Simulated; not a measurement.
# GdBi (Fm-3m) under compression and expansion

The reference geometry is a structure from the Materials Project; nothing is relaxed.

Settings: PBE, 9×9×9 k mesh, Fermi–Dirac smearing of 0.08 eV. PAW means the program on its default frozen-core files; LAPW is all-electron LAPW. Site moments are integrated in spheres about the atoms, whose radii differ between the methods.

The first input and its command:

```yaml
crystal:
  lattice:
    - [0.0, 3.1941487437, 3.1941487437]
    - [3.1941487437, 0.0, 3.1941487437]
    - [3.1941487437, 3.1941487437, 0.0]
  atoms:
    - { symbol: Gd, position: [0.0, 0.0, 0.0], spin: 7.0 }
    - { symbol: Bi, position: [0.5, 0.5, 0.5] }
magnetization:
  spin_polarized: true
kpoints:
  mp_grid: { grid: [9, 9, 9] }
scf:
  occupations: { method: fermi_dirac, width: 0.08 }
hamiltonian:
  xc: pbe
  pseudopotentials: { kind: paw }
output:
  forces: true
  stress: true
  eigenvalues: true
  populations: true
```

Command: `dft run input.yaml --threads 1 --pin off --max-ram 3072MiB --backend cpu --events-out ev --progress --plain --runs-dir out`

The input for «volume scaled by 0.8» by LAPW differs from it in these lines, output keys apart:

```diff
-    - [0.0, 3.1941487437, 3.1941487437]
-    - [3.1941487437, 0.0, 3.1941487437]
-    - [3.1941487437, 3.1941487437, 0.0]
+    - [0.0, 2.9651850283, 2.9651850283]
+    - [2.9651850283, 0.0, 2.9651850283]
+    - [2.9651850283, 2.9651850283, 0.0]
-  pseudopotentials: { kind: paw }
+  pseudopotentials: { kind: all_electron, lapw: { basis_error: 0.0005 } }
```

The cell shown is scaled evenly to other volumes, and every spin-polarised run starts from the same moments.

The search for lower states is left at its default.

```tsv
V/V₀	Å³/atom	M PAW (μB/cell)	M LAPW (μB/cell)	largest site moment, PAW (μB)	P PAW (GPa)	P LAPW (GPa)	F − F(unpolarised), PAW (meV/atom)
0.72	23.46	6.94	–	6.90	34.0	–	?
0.8	26.07	6.96	6.96	6.93	18.7	18.8	?
0.85	27.70	6.96	–	6.93	?	–	-3655
0.9	29.33	6.96	6.96	6.94	7.2	7.2	-3663
0.95	30.96	6.96	6.96	6.94	3.4	3.4	-3664
1	32.59	6.96	6.96	6.93	0.5	0.5	-3661
1.05	34.22	6.94	6.94	6.93	-1.7	-1.7	-3655
1.1	35.85	6.93	–	6.92	-3.4	–	-3646
1.18	38.45	6.91	6.91	6.90	-5.4	-5.4	-3629
```

Give the missing entry: row "0.85", column "P PAW (GPa)".

12.2.

What belongs in the row "0.72", column "F − F(unpolarised), PAW (meV/atom)"?

-3584.

Fill in "F − F(unpolarised), PAW (meV/atom)" for the row "0.8".

-3638.

The moments survive down to the smallest volume, V/V₀ = 0.72 at 34 GPa, where the largest is 6.90 μB.

Fit a third-order Birch–Murnaghan equation to the PAW pressures of the magnetic runs between 0.85 and 1.11 V₀. What are the zero-pressure volume and bulk modulus?

V = 32.92 Å³/atom (1.010 V₀), B = 48 GPa, B′ = 4.3, with a worst miss of 0.00 GPa. Cell shape and inner coordinates are held, so these aren't the relaxed crystal's values unless symmetry fixes them.

Without U a semilocal functional puts the f levels too near the Fermi level, which can change moments and the order of magnetic states; site and cell moments are spin moments. Under strong compression frozen cores are worth checking against an all-electron run. Spin–orbit coupling is left out although heavy atoms are present. With open f shells a run can end in a state that isn't the lowest. The magnetic state is the one that this cell and start allow. It needn't be the compound's measured order, which may need a larger cell or be absent.

Run times: 24 timed runs behind this (inputs of 2 atoms) took 2.3 to 50 s of wall time each (median 7.3 s), on one thread of Intel Xeon Platinum 8275CL (Skylake/Cascade Lake). The hosts were shared, so the times are rough. The program was a development build.
